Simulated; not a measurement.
Runs of the program on Ti2Te2P. It takes space group R-3m (No. 166, trigonal). The conventional cell has a = 3.650 Å, b = 3.650 Å, c = 29.833 Å, α = 90.00°, β = 90.00°, γ = 120.00°. Te (site symmetry 3m) has 3 Ti at 2.78 Å as nearest neighbours. Around Ti (site symmetry 3m) lie 3 P at 2.49 Å and 3 Te at 2.78 Å. P (site symmetry -3m) is surrounded by 6 Ti at 2.49 Å. The cell is a database's computed one.

```tsv
task	level	U	cell	k mesh	hubbard projectors	double counting	points for each segment of the path	gap on the mesh (eV)	pressure (GPa)	largest force (eV/Å)
single point	PBEsol+U	Ti d U = 4 eV	as given	6 × 6 × 6	ortho-atomic (the default)	fll (the default)	-	none	-0.1	0.12
single point	PBEsol+U	Ti d U = 3 eV	as given	6 × 6 × 6	ortho-atomic (the default)	fll (the default)	-	none	-0.9	0.03
single point	PBEsol+U	Ti d U = 2 eV	as given	6 × 6 × 6	ortho-atomic (the default)	fll (the default)	-	none	(b)	0.05
band structure	PBEsol	-	as given	6 × 6 × 6	-	-	14	none	-3.1	0.19
single point	PBEsol+U	Ti d U = 5 eV	as given	6 × 6 × 6	ortho-atomic (the default)	fll (the default)	-	none	0.8	0.21
single point	PBEsol+U	Ti d U = 6 eV	as given	6 × 6 × 6	ortho-atomic (the default)	fll (the default)	-	none	1.9	0.31
single point	PBEsol+U	Ti d U = 8 eV	as given	6 × 6 × 6	ortho-atomic (the default)	fll (the default)	-	none	10.6	1.30
band structure	PBEsol	-	as given	8 × 8 × 8	-	-	14	none	(a)	(c)
relaxation of cell and atoms	PBEsol	-	relaxed	8 × 8 × 8	-	-	-	none	0.0	0.01
```

Alike in all rows: potentials or basis built-in PAW; no spin polarisation; cutoff (eV) 420; smearing fermi-dirac 0.05 eV.

Question: Fill in the values left out.

Answer: (a) -3.2; (b) -1.7; (c) 0.24.

Caveats: the PAW data sets come from PBE, with cores solved anew for the run's functional, which leaves a small shift of forces and pressure; U without spin polarisation on a metal has little footing (some runs); the U is typed as a test and isn't derived for this compound (some runs); forces of over 1 eV/Å show positions far from the minimum, so gaps and moduli don't describe the material at rest (some runs); the plane-wave basis is chosen anew once the cell has moved, so the energies of steps on either side of that aren't comparable (some runs).

A k mesh can miss the band edges, and the runs leave out spin-orbit coupling on Te.

A gap of «none» marks a metal or a gap under the smearing width.

Not every run made on this cell is shown here.

Wall time of the runs with 5 atoms in the input: PBEsol+U single point (6 runs), 8.7 to 14 s each on 2 threads; PBEsol band structure (2 runs), 16 to 32 s each on 1 to 2 threads; PBEsol cell relaxation, 88 s on one thread. They ran on Arm Neoverse V1 or Intel Xeon at 2.3 GHz. Launch command of the longest: `dft run input.yaml --threads 1 --pin off --max-ram 3584MiB --backend cpu --events-out ev --progress --plain --runs-dir out`. The times give a sense of scale, and aren't a controlled comparison. The hosts were shared with other jobs. The program was a development build.
